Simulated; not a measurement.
Clean, relaxed (111) surface of AlAs, space group F-43m (No. 216) (top face towards +c; atoms held fixed, by place in the list: 1, 2, 3):

```xyz
6
Lattice="4.0125 0.0000 0.0000 -2.0063 3.4750 0.0000 0.0000 0.0000 24.3715" Properties=species:S:1:pos:R:3 pbc="T T T"
As    0.0000    0.0000    8.5000
Al    0.0000    2.3166    9.3191
As    0.0000    2.3166   11.7762
Al    2.0063    1.1583   12.5113
As    2.0063    1.1583   15.0891
Al    0.0000    0.0000   15.7615
```

Method: DFT PBEsol, scalar-relativistic, plane waves, PAW. Plane waves to 420 eV, a k mesh through Γ of 9×9×1 on the computed 6-atom cell and Gaussian smearing (0.05 eV); no spin polarisation. A dipole correction removes the field between periodic images along c.

With the adsorbate the run is spin-polarised, so any moments that the slab's own atoms take up count into E_ads.

Au (atom) is adsorbed on the top face, one adsorbate per 13.9 Å², and relaxed from 3 starting sites (fractions of a and b). The adsorption energy is E(slab + adsorbate) − E(slab) − E(free adsorbate, spin-polarised where open-shell). Heights count from the highest slab atom after relaxation. Δφ is the top face's. Δp counts per cell along +c. Bonded neighbours lie within 1.25 times the sum of covalent radii (1.35 for H) and, on that scale, within 12 % of the closest. With the adsorbate the cell is lengthened along c to keep the vacuum.

| start | ends at | E_ads (eV) | height (Å) | shortest contact | Δφ (eV) | Δp (e·Å) |
| --- | --- | --- | --- | --- | --- | --- |
| top (Al) at (0.00, 0.00) | (0.00, 0.00), 1 bonded neighbour (Al) | -3.22 | 2.34 | Au–Al 2.34 Å | +1.85 | -0.183 |
| hollow (As-As-As) at (0.33, 0.67) | (0.33, 0.67), 3 bonded neighbours (Al) | -3.53 | 1.28 | Au–Al 2.65 Å | +2.22 | -0.204 |
| bridge (As-As) at (0.17, 0.33) | (0.15, 0.31), 1 bonded neighbour (Al) | -3.19 | 2.06 | Au–Al 2.36 Å | +2.05 | -0.197 |

Among the sites tried, the lowest end comes from the hollow (As-As-As) at (0.33, 0.67) start; other sites may lie lower.

Each end is the local minimum or symmetric point that its start leads to. This ideal cut is polar: the work functions of its two faces differ by 2.6 eV. Real polar faces reconstruct or get covered, and then bind electron donors or acceptors far more weakly. The slab is only 7.4 Å thick, so the energies aren't converged with thickness.

For at least one of the starts the bottom face's work function also shifts by over 0.1 eV: the slab is too thin to screen the adsorbate, so the work functions aren't converged with thickness.

Wall time of the runs, where recorded: PBEsol cell relaxation (2 atoms), 11 s on one thread; PBEsol single point, 53 s on one thread; PBEsol relaxation (4 runs, 6 to 7 atoms), 37 s to 5.1 min each on 2 threads. They ran on various Arm Neoverse and Intel Xeon processors (where recorded). Launch command of the longest: `dft run input.yaml --threads 2 --pin off --max-ram 5120MiB --backend cpu --events-out ev --progress --plain --runs-dir out`. Each time covers all that its run computed. Some hosts were shared with other jobs. The program was a development build.
